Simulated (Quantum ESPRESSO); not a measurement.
Crystal: NbRu.

```
Ru Nb
1.0
     3.00000    0.00000    0.00000
     0.00000    3.00000    0.00000
     0.00000    0.00000    3.38000
Ru Nb
1 1
Cartesian
  1.5000 1.5000 1.6900
  0.0000 0.0000 0.0000
```

| Property | Result |
| --- | --- |
| Program | Quantum ESPRESSO 7.5 |
| Task | single point |
| Functional | PBEsol |
| Potentials or basis | GBRV 1.5 PBEsol |
| Cutoff | 612 eV |
| Density cutoff | 4898 eV |
| k mesh | 9 × 9 × 8 |
| Occupations | fermi-dirac, width 0.05 eV |
| Spin | no spin polarisation |

On this cell: pressure 4.1 GPa; largest force under 0.003 eV/Å; band gap on the k mesh none (metal or under the smearing width).

The same run follows on a disturbed copy (atoms moved at random, drawn with an rms of 0.05 Å):

```
Ru Nb
1.0
     3.00000    0.00000    0.00000
     0.00000    3.00000    0.00000
     0.00000    0.00000    3.38000
Ru Nb
1 1
Direct
  0.49761 0.51163 0.51026
  0.98821 0.99685 0.99057
```

Q: What does the disturbed cell give?

A: The energy (extrapolated to zero smearing) moves by +7.8 meV/atom; pressure 4.6 GPa; largest force 0.373 eV/Å; band gap on the k mesh none (metal or under the smearing width).

Forces on the atoms (eV/Å):
```
Ru  -0.140 -0.217 -0.269
Nb   0.140  0.217  0.269
```

Stress tensor (GPa, compression positive):
```
5.49 0.04 0.03
0.04 5.27 0.05
0.03 0.05 3.13
```

Time and hardware: of two timed runs behind this (PBEsol single point; inputs of 2 atoms), the shorter needed 26 s of wall time and the longer 81 s, on 2 MPI ranks of Arm Neoverse N1. Launch command of the longer: `OMP_NUM_THREADS=1 mpirun -n 2 pw.x -nk 2 -in pw.in > pw.out`. The hosts were shared with other jobs, which can slow a run.
